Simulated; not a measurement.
Input and output of a single-point calculation on InGaN₂ (Cm) from a database structure (HSE06). The cell was relaxed with r2SCAN and then strained (uniaxial -1.18 % along y, other directions held), with the atoms relaxed again with r2SCAN; k points keep the names of the unstrained zone.

```yaml
crystal:
  lattice:
    - [3.3593852029, 0.0, 0.0]
    - [-1.6796926014, 2.8749830343, 0.0]
    - [0.0, 0.0, 5.5048224323]
  atoms:
    - { symbol: In, position: [0.0006390534, 0.0012781068, 0.99666246] }
    - { symbol: Ga, position: [0.6665985966, 0.3331971933, 0.4953060745] }
    - { symbol: "N", position: [0.6652434054, 0.3304868108, 0.1470040976] }
    - { symbol: "N", position: [0.0008522778, 0.0017045556, 0.6026263677] }
kpoints:
  mp_grid: { grid: [6, 6, 4] }
  band_path:
    path:
      - [0.0, 0.0, 0.0]
      - [0.5, 0.0, 0.0]
      - [0.3333333333, 0.3333333333, 0.0]
      - [0.0, 0.0, 0.5]
      - [0.5, 0.0, 0.5]
      - [0.3333333333, 0.3333333333, 0.5]
    npoints: 1
hamiltonian:
  xc: hse06
scf:
  occupations: { method: fixed }
  n_extra_bands: 5
output:
  forces: true
  stress: true
  eigenvalues: true
  write_density: true
  write_potential: true
  elf: true
  volumetric_format: npy
```

Some lines of the output have been replaced by numbered gaps.
```
scf.n_extra_bands = 5 over 18 filled bands (N_el = 36.0): the run solves 23 bands
Pseudopotential: In, paw, valence charge 13, recommended cutoff 420 eV (normal)
Pseudopotential: Ga, paw, valence charge 13, recommended cutoff 420 eV (normal)
Pseudopotential: N, paw, valence charge 5, recommended cutoff 420 eV (normal)
Functional definition: HSE06
Crystal: 4 atoms, lattice volume = 53.167 Å³
[1]
Symmetry: 2 space group operations
Space group: Cm (ITA 8)
[2]
[warm-up without exact exchange]
SCF 1 stopped early in 5 iterations: F = -10149.192331 eV  dr2 = 1.59e-6
[exact exchange on]
Exchange kernel: α = 0.2500, screened, ω = 0.2079 Å⁻¹, Wigner–Seitz truncation, v(0) = 1045.2722 eV·Å³, q-mesh 6×6×4
preconditioner: auto → none  [insulator: Δε(μ)=1.366 eV  ℏωp=30.6 eV]
SCF 2 stopped early in 7 iterations: F = -10153.497196 eV  dr2 = 3.93e-6
hybrid outer 1: dexx = +1.744e-2 eV, tail = 4.62e-5 eV
SCF 3 converged in 5 iterations: F = -10153.496704 eV  dr2 = 1.58e-10
hybrid outer 2: dexx = +7.541e-7 eV, tail = 1.57e-8 eV, Δε = 2.45e-3 eV, ΔF = 4.38e-3 eV/Å
hybrid SCF converged: 2 outer / 12 inner (+5 warm-up)
Free energy (F): -10153.496704 eV
Fermi energy:    9.193452 eV
--- Forces (eV/Å), atoms counted from 1 ---
[3]
--- Stress (GPa, compression-positive) ---
        0.537213       0.000000       0.000000
        0.000000       2.400475       0.004221
        0.000000       0.004221       0.017594
  P = ⅓ Tr σ = 0.9851 GPa (9.851 kbar)
```

**Question.** Give the withheld lines. They hold the forces, cutoff and plane waves at Γ, the count of irreducible k points.

**Answer.**
```
[1]
Basis set: ecut = 420 eV, 1063 PW (Γ)
[2]
k-points: 47 of 144 (time reversal used)
[3]
  atom   1  In      0.00000    -0.00039      0.06799
  atom   2  Ga      0.00000    -0.00199      0.01020
  atom   3  N       0.00000      0.00041    -0.18669
  atom   4  N       0.00000      0.00195      0.10853
```

HSE06 gives a direct gap of 1.42 eV at Γ. The gap is the least over the mesh and the extra points. The mean pressure at these positions is +1.0 GPa, compression counted positive. (The program warns that its thresholds are loose for a hybrid's stress.) The largest force is 0.19 eV/Å.

Command: `dft run input.yaml --threads 4 --pin off --max-ram 4608MiB --backend cpu --events-out ev --progress --plain --runs-dir out`.

**Question.** It ran on 4 threads of Intel(R) Xeon(R) Processor @ 2.50GHz (Skylake/Cascade Lake), with other jobs on the host. About how long did it take, and how much host memory at the peak?

**Answer.** About 7 min, with a peak of 2.3 GiB.

Spin-unpolarised throughout; all numbers are computed.

No spin-orbit coupling is included; it can move band edges with weight on the heavy atoms by tenths of an eV.

The meshes of the hybrids are coarse, so their gaps aren't converged to the digits shown.
